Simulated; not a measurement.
FeI2:

```
CELL_PARAMETERS angstrom
4.04000 0.00000 0.00000
-2.02000 3.49874 0.00000
0.00000 0.00000 6.75000
ATOMIC_POSITIONS crystal
I 0.66667 0.33333 0.75000
I 0.33333 0.66667 0.25000
Fe 0.00000 0.00000 0.00000
```

Base run:

* Program: an electronic-structure code
* Functional: PBE
* Potentials or basis: built-in PAW
* Cutoff: 420 eV (not typed: the program's choice for these potentials)
* k mesh: 8 × 8 × 4
* Occupations: gaussian, width 0.05 eV
* Spin: collinear spin, ferromagnetic start
* Starting moments: [0.0, 0.0, 3.0] μB

Its results: band gap on the k mesh none (metal or under the smearing width); pressure -1.2 GPa; net moment 4.00 μB per cell; site moments I +0.16; Fe +3.48 μB; largest force 0.586 eV/Å.

The run is repeated on the same cell with these changes: functional from PBE to LDA; occupations from gaussian, width 0.05 eV to gaussian, width 0.02 eV. What comes out?

Band gap on the k mesh none (metal or under the smearing width); pressure -5.4 GPa; net moment 4.00 μB per cell; site moments I +0.17; Fe +3.43 μB; largest force 0.881 eV/Å.

Caveats: the cell's inner coordinates are idealised or old, which leaves forces on the atoms; semilocal functionals often make such compounds metallic where correlation or magnetic order opens a gap, which also shifts bond lengths; this functional lacks dispersion, which binds the layers, so the pressure and a relaxed spacing across them are unreliable (some runs); the PAW data sets come from PBE, with cores solved anew for the run's functional, which leaves a small shift of forces and pressure (some runs).

Wall times with 3 atoms in the input: LDA single point, 6.5 s; PBE single point, 8.3 s. They ran on 2 threads of Intel Xeon Platinum 8488C (Sapphire Rapids). Launch command: `dft run input.yaml --threads 2 --pin off --max-ram 5632MiB --backend cpu --events-out ev --progress --plain --runs-dir out`. This isn't a like-for-like benchmark. The hosts were shared with other jobs. The program was a development build.
